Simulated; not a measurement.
Runs of the program on Mn3Si. It takes space group P4/mmm (No. 123, tetragonal). The conventional cell has a = 2.791 Å, b = 2.791 Å, c = 5.684 Å, α = 90.00°, β = 90.00°, γ = 90.00°. Mn (site symmetry 4/mmm) has 12 Mn at 2.44 to 2.79 Å as nearest neighbours. Mn (site symmetry 4mm) is surrounded by 4 Si at 2.42 Å and 4 Mn at 2.44 Å. Si (site symmetry 4/mmm) is surrounded by 8 Mn at 2.42 Å. Measurements of this composition are mostly on another form, of space group No. 225.

```tsv
task	level	cutoff (eV)	basis error allowed	pressure (GPa)	moment (μB)	largest force (eV/Å)
band structure	r2SCAN	291	0.002 eV/atom	(a)	1.09	0.88
single point	PBEsol	315	0.001 eV/atom	-10.6	1.12	0.10
band structure	PBEsol	291	0.002 eV/atom	-10.6	1.12	0.10
band structure	LDA	291	0.002 eV/atom	-18.8	(b)	0.22
```

Alike in all rows: potentials or basis all-electron LAPW, scalar-relativistic; spin collinear, ferromagnetic start; cell as given; k mesh 10 × 10 × 5; smearing fermi-dirac 0.05 eV.

Problem. Estimate the missing entries.

Solution. (a) 5.5; (b) 1.01.

Not every run made on this cell is shown here.

Wall times with 4 atoms in the input: LDA band structure, 38 s; PBEsol band structure, 38 s; PBEsol single point, 38 s; r2SCAN band structure, 5 min. They ran on 4 threads of Arm Neoverse V1 or Arm Neoverse V2. This isn't a like-for-like benchmark. The hosts were shared, and the program was a development build.
